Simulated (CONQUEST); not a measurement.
# Os (P6_3/mmc) in CONQUEST: a series of runs

The runs below take Os through equation of state, with PBE.

Program: CONQUEST 1.3. These are calculated values, not measurements. Logs are shortened: lines on timing, memory, paths and dates and some standing lists are left out, and cuts for length are marked.

## (1) The crystal as given

Symmetry: P6_3/mmc, No. 194, hexagonal system. The conventional cell has a = 2.734 Å, b = 2.734 Å, c = 4.320 Å, α = 90.00°, β = 90.00°, γ = 120.00°. Os (site symmetry -6m2) is surrounded by 12 Os at 2.68 to 2.73 Å.

## (2) Equation of state, PBE, 13.14 Å³/atom (volume scaled by 0.94)

Conquest_input reads:

```
IO.Title Os
IO.Coordinates coords.dat
IO.FractionalAtomicCoords T
IO.Iprint 2
IO.Iprint_init 1
General.NumberOfSpecies 1
General.PseudopotentialType hamann
AtomMove.TypeOfRun static
AtomMove.FullStress T
Grid.PointsAlongX 32
Grid.PointsAlongY 48
Grid.PointsAlongZ 48
DM.SolutionMethod diagon
Diag.MPMesh T
Diag.GammaCentred T
Diag.MPMeshX 10
Diag.MPMeshY 6
Diag.MPMeshZ 6
Diag.kT 0.00183747
minE.SCTolerance 1e-6
SC.MaxIters 100
IO.AtomChargeOutput T
%block ChemicalSpeciesLabel
1 190.200 Os
%endblock
```

coords.dat reads:

```
    5.0612277411     0.0000000000     0.0000000000
    0.0000000000     7.9964103265     0.0000000000
    0.0000000000     0.0000000000     8.7663035965
4
  0.0000000000   0.7500000000   0.3333333330 1 T T T
  0.5000000000   0.7500000000   0.8333333330 1 T T T
  0.0000000000   0.2500000000   0.6666666670 1 T T T
  0.5000000000   0.2500000000   0.1666666670 1 T T T
```

Potentials or basis: PseudoDojo NC PBE, SZP, grid of 32 × 48 × 48 points.

Started as:

```console
$ Conquest
```

Log:

```text
Simulation cell dimensions:     5.0612 a0 x     7.9964 a0 x     8.7663 a0

      Atomic coordinates (a0)
         Atom         X         Y         Z  Species
            1    0.0000    5.9973    2.9221        1
            2    2.5306    5.9973    7.3053        1
            3    0.0000    1.9991    5.8442        1
            4    2.5306    1.9991    1.4611        1

         Monkhorst-Pack mesh:  10 x   6 x   6 gamma-centred
        This calculation includes non-local pseudopotentials,
         with a maximum core radius of      7.39596788

    Job title: Os
    Job to be run: static calculation

    Ground state search:
      Support functions represented with PAO basis
      1:1 PAO to SF mapping
      Non-spin-polarised electrons
      Solving for the K matrix using diagonalisation
      Using Fermi-Dirac smearing

    Integration grid size:     32 x   48 x   48

    Integration grid spacing:  0.158 a0 x 0.167 a0 x 0.183 a0

    Number of species:  1
    --------------------------------------------------------
    |   #  mass (au)  Charge (e)  SF Rad (a0)  NSF  Label  |
    --------------------------------------------------------
    |   1    190.200      16.000        7.671   13  Os     |
    --------------------------------------------------------
          SCF tolerance:                 0.00000100
          SCF iterations:               100

    The functional used will be GGA PBE96

           radial cut-off to be used is taken to be max PAO cut-off radius for this species:    7.395968

           greatest ang. mom. for making density from PAOs:  2
    Minimum blocs/proc is     1152. Maximum blocs/proc is     1152
    set_atom_dens: In set_atomic_density, electrons :      64.000000000000
 matrix_size & matrix_size_padH =           52          52

    Screened ion int: energy:    -294.048049840894 Ha

    new_SC_potl: Starting.  Tolerance:  0.10000E-05

    PulayMixSC: Starting Pulay mixing, A_up =  0.500 A_dn =  0.500
    PulayMixSC: Spin non-polarised calculation.
          Harris-Foulkes Energy            :      -404.616274949183321 Ha
          GroundState Energy (E-(1/2)TS)   :      -404.616624156700198 Ha
          Free Energy (E-TS)               :      -404.616973364217131 Ha
          DFT Total Energy                 :      -404.615156221771315 Ha
          Total number of electrons        :        64.000000000002743
    PulayMixSC: Pulay iteration     1 residual:              0.74047E-03
          Harris-Foulkes Energy            :      -404.615619626103751 Ha
          GroundState Energy (E-(1/2)TS)   :      -404.615970556169088 Ha
          Free Energy (E-TS)               :      -404.616321486234426 Ha
          DFT Total Energy                 :      -404.615605122630313 Ha
          Total number of electrons        :        64.000019830552347
    PulayMixSC: Pulay iteration     2 residual:              0.34823E-03
          Harris-Foulkes Energy            :      -404.615664536977818 Ha
          GroundState Energy (E-(1/2)TS)   :      -404.616016814430168 Ha
          Free Energy (E-TS)               :      -404.616369091882575 Ha
          DFT Total Energy                 :      -404.615654260093947 Ha
          Total number of electrons        :        64.000036682828451
    PulayMixSC: Pulay iteration     3 residual:              0.41878E-04
          Harris-Foulkes Energy            :      -404.615657769491975 Ha
          GroundState Energy (E-(1/2)TS)   :      -404.616009806957891 Ha
          Free Energy (E-TS)               :      -404.616361844423750 Ha
          DFT Total Energy                 :      -404.615657763597767 Ha
          Total number of electrons        :        64.000040852875941
    PulayMixSC: Pulay iteration     4 residual:              0.74280E-06
    PulayMixSC: Reached SCF tolerance of  0.74280E-06 after      4 iterations
      | Number of electrons      =        64.000041
      |* band energy as 2Tr[K.H] =       -85.471222793781664 Ha
      |  screened ion-ion energy =      -294.048049840893782 Ha
      |  Ha correction           =         0.540032924745157 Ha
      |  XC correction           =       -25.636425480633662 Ha
      | GS Energy as E-(1/2)TS   =      -404.616009806957891 Ha
      | Free Energy as E-TS      =      -404.616361844423750 Ha
      |* Harris-Foulkes energy   =      -404.615657769491975 Ha
      |* DFT total energy        =      -404.615657763597767 Ha
      |  estimated accuracy      =        -0.000000005894208 Ha

    force: Forces on atoms (Ha/a0)
    force:  Atom   X              Y              Z
    force:     1  -0.0000000000   0.0000000000  -0.0014689703
    force:     2   0.0000000000   0.0000000000  -0.0014689703
    force:     3  -0.0000000000   0.0000000000   0.0014689703
    force:     4   0.0000000000   0.0000000000   0.0014689703

    force: Maximum force :        0.00146897(Ha/a0) on atom         3 in z direction
    force: Force Residual:        0.00146897 Ha/a0
    force: Total stress:        -61.20243029     0.00000000     0.00000000 GPa
                            -0.00000000   -60.58834434     0.00000000
                             0.00000000     0.00000000   -61.61084826
    force: Average pressure:     61.13387430 GPa

    force: Finished force
    get_E_and_F: Change in energy during last step of electronic optimisation:  0.67675E-05

    BIBLIOGRAPHY: Please consider citing the following references in the conquest.bib file

    CONQUEST:         Bowler2002pt, Miyazaki2004, Nakata2020
    Basis:            Bowler2019
    DM:               Bowler:2006xr
    Pseudopotentials: Hamann2013, Bowler2019
    XC functional:    Perdew1996
```

Run time: 80 s. Hardware: 1 thread of Intel Xeon Platinum 8259CL at 2.50GHz (Skylake/Cascade Lake), shared host; peak memory 0.79 GiB.

Results:

```yaml
Free_energy: -11010.1721 eV
Pressure: 61.1 GPa
Largest_force: 0.076 eV/Å
Band_gap_on_the_k_mesh: none (metal or under the smearing width)
```

Caveat: the atomic basis is small; the cell as given lies far from equilibrium; the basis of atomic orbitals isn't converged, which shifts pressures, moduli and gaps.

## (3) Equation of state, PBE, 13.42 Å³/atom (volume scaled by 0.96)

Conquest_input is that of step 2.

coords.dat reads:

```
    5.0968713645     0.0000000000     0.0000000000
    0.0000000000     8.0527249307     0.0000000000
    0.0000000000     0.0000000000     8.8280401630
4
  0.0000000000   0.7500000000   0.3333333330 1 T T T
  0.5000000000   0.7500000000   0.8333333330 1 T T T
  0.0000000000   0.2500000000   0.6666666670 1 T T T
  0.5000000000   0.2500000000   0.1666666670 1 T T T
```

Potentials or basis: PseudoDojo NC PBE, SZP, grid of 32 × 48 × 48 points.

Started as:

```console
$ Conquest
```

It took 82 s on 1 thread of Intel Xeon Platinum 8259CL at 2.50GHz (Skylake/Cascade Lake), shared host; peak memory 0.79 GiB.

The run converged. Its results:

| Item | Value |
| --- | --- |
| Free energy | -11010.5533 eV |
| Pressure | 48.2 GPa |
| Largest force | 0.069 eV/Å |
| Band gap on the k mesh | none (metal or under the smearing width) |

Caveat: the atomic basis is small; the basis of atomic orbitals isn't converged, which shifts pressures, moduli and gaps.

## (4) Equation of state, PBE, 13.70 Å³/atom (volume scaled by 0.98)

Conquest_input is that of step 3.

coords.dat reads:

```
    5.1320233123     0.0000000000     0.0000000000
    0.0000000000     8.1082627197     0.0000000000
    0.0000000000     0.0000000000     8.8889251226
4
  0.0000000000   0.7500000000   0.3333333330 1 T T T
  0.5000000000   0.7500000000   0.8333333330 1 T T T
  0.0000000000   0.2500000000   0.6666666670 1 T T T
  0.5000000000   0.2500000000   0.1666666670 1 T T T
```

Started as:

```console
$ Conquest
```

Wall time 75 s (1 thread of Intel Xeon Platinum 8259CL at 2.50GHz (Skylake/Cascade Lake), shared host); peak memory 0.74 GiB.

Results (log left out):

```yaml
Free_energy: -11010.8497 eV
Pressure: 36.8 GPa
Largest_force: 0.061 eV/Å
Band_gap_on_the_k_mesh: none (metal or under the smearing width)
```

Caveat: the atomic basis is small; the basis of atomic orbitals isn't converged, which shifts pressures, moduli and gaps.

## (5) Equation of state, PBE, 13.98 Å³/atom

Conquest_input is that of step 4.

coords.dat reads:

```
    5.1667001973     0.0000000000     0.0000000000
    0.0000000000     8.1630499405     0.0000000000
    0.0000000000     0.0000000000     8.9489872493
4
  0.0000000000   0.7500000000   0.3333333330 1 T T T
  0.5000000000   0.7500000000   0.8333333330 1 T T T
  0.0000000000   0.2500000000   0.6666666670 1 T T T
  0.5000000000   0.2500000000   0.1666666670 1 T T T
```

Started as:

```console
$ Conquest
```

Wall time 76 s (1 thread of Intel Xeon Platinum 8259CL at 2.50GHz (Skylake/Cascade Lake), shared host); peak memory 0.74 GiB.

It converged, with:

- Free energy: -11011.0699 eV
- Pressure: 26.0 GPa
- Largest force: 0.061 eV/Å
- Band gap on the k mesh: none (metal or under the smearing width)

Caveat: the atomic basis is small; the basis of atomic orbitals isn't converged, which shifts pressures, moduli and gaps.

## (6) Equation of state, PBE, 14.26 Å³/atom (volume scaled by 1.02)

Conquest_input is that of step 5.

coords.dat reads:

```
    5.2009177521     0.0000000000     0.0000000000
    0.0000000000     8.2171114495     0.0000000000
    0.0000000000     0.0000000000     9.0082537926
4
  0.0000000000   0.7500000000   0.3333333330 1 T T T
  0.5000000000   0.7500000000   0.8333333330 1 T T T
  0.0000000000   0.2500000000   0.6666666670 1 T T T
  0.5000000000   0.2500000000   0.1666666670 1 T T T
```

Potentials or basis: PseudoDojo NC PBE, SZP, grid of 32 × 48 × 48 points.

Started as:

```console
$ Conquest
```

Wall time 86 s (1 thread of Intel Xeon Platinum 8259CL at 2.50GHz (Skylake/Cascade Lake), shared host); peak memory 0.74 GiB.

The run converged. Its results:

- Free energy: -11011.2192 eV
- Pressure: 16.9 GPa
- Largest force: 0.057 eV/Å
- Band gap on the k mesh: none (metal or under the smearing width)

Caveat: the atomic basis is small; the basis of atomic orbitals isn't converged, which shifts pressures, moduli and gaps.

## (7) Equation of state, PBE, 14.54 Å³/atom (volume scaled by 1.04)

Conquest_input is that of step 6.

coords.dat reads:

```
    5.2346908917     0.0000000000     0.0000000000
    0.0000000000     8.2704708112     0.0000000000
    0.0000000000     0.0000000000     9.0667505863
4
  0.0000000000   0.7500000000   0.3333333330 1 T T T
  0.5000000000   0.7500000000   0.8333333330 1 T T T
  0.0000000000   0.2500000000   0.6666666670 1 T T T
  0.5000000000   0.2500000000   0.1666666670 1 T T T
```

Started as:

```console
$ Conquest
```

Wall time 85 s (1 thread of Intel Xeon Platinum 8259CL at 2.50GHz (Skylake/Cascade Lake), shared host); peak memory 0.74 GiB.

The run converged. Its results:

```yaml
Free_energy: -11011.3068 eV
Pressure: 8.3 GPa
Largest_force: 0.056 eV/Å
Band_gap_on_the_k_mesh: none (metal or under the smearing width)
```

Caveat: the atomic basis is small; the basis of atomic orbitals isn't converged, which shifts pressures, moduli and gaps.

## (8) Equation of state, PBE, 14.82 Å³/atom (volume scaled by 1.06)

Conquest_input is that of step 7.

coords.dat reads:

```
    5.2680337708     0.0000000000     0.0000000000
    0.0000000000     8.3231503894     0.0000000000
    0.0000000000     0.0000000000     9.1245021471
4
  0.0000000000   0.7500000000   0.3333333330 1 T T T
  0.5000000000   0.7500000000   0.8333333330 1 T T T
  0.0000000000   0.2500000000   0.6666666670 1 T T T
  0.5000000000   0.2500000000   0.1666666670 1 T T T
```

Started as:

```console
$ Conquest
```

Wall time 82 s (1 thread of Intel Xeon Platinum 8259CL at 2.50GHz (Skylake/Cascade Lake), shared host); peak memory 0.69 GiB.

Results (log left out):

- Free energy: -11011.3389 eV
- Pressure: 1.0 GPa
- Largest force: 0.055 eV/Å
- Band gap on the k mesh: none (metal or under the smearing width)

Caveat: the atomic basis is small; the basis of atomic orbitals isn't converged, which shifts pressures, moduli and gaps.

## (9) Equation of state, PBE

Potentials or basis: PseudoDojo NC PBE, SZP, grid of 32 × 48 × 48 points.

This step only gathers the single runs of the series.

What came out:

| Quantity | Value |
| --- | --- |
| Equilibrium volume | 14.85 Å³/atom (rough: see the caveat) |
| Bulk modulus at fixed shape and positions | 381 GPa (rough) |

Energy against volume, from the lowest point:
```csv
volume (Å³/atom),energy (meV/atom)
13.143,291.71
13.423,196.41
13.703,122.30
13.982,67.27
14.262,29.92
14.542,8.03
14.821,0.00
```

Caveat: the minimum lies near or beyond the end of the volumes run; the atomic basis is small; the cell was scaled at fixed shape and fractional positions, which overstates the stiffness of a crystal with free parameters, most of all of layers and chains; the basis of atomic orbitals isn't converged, which shifts pressures, moduli and gaps. Spin-orbit coupling is left out, which matters for the levels of Os.
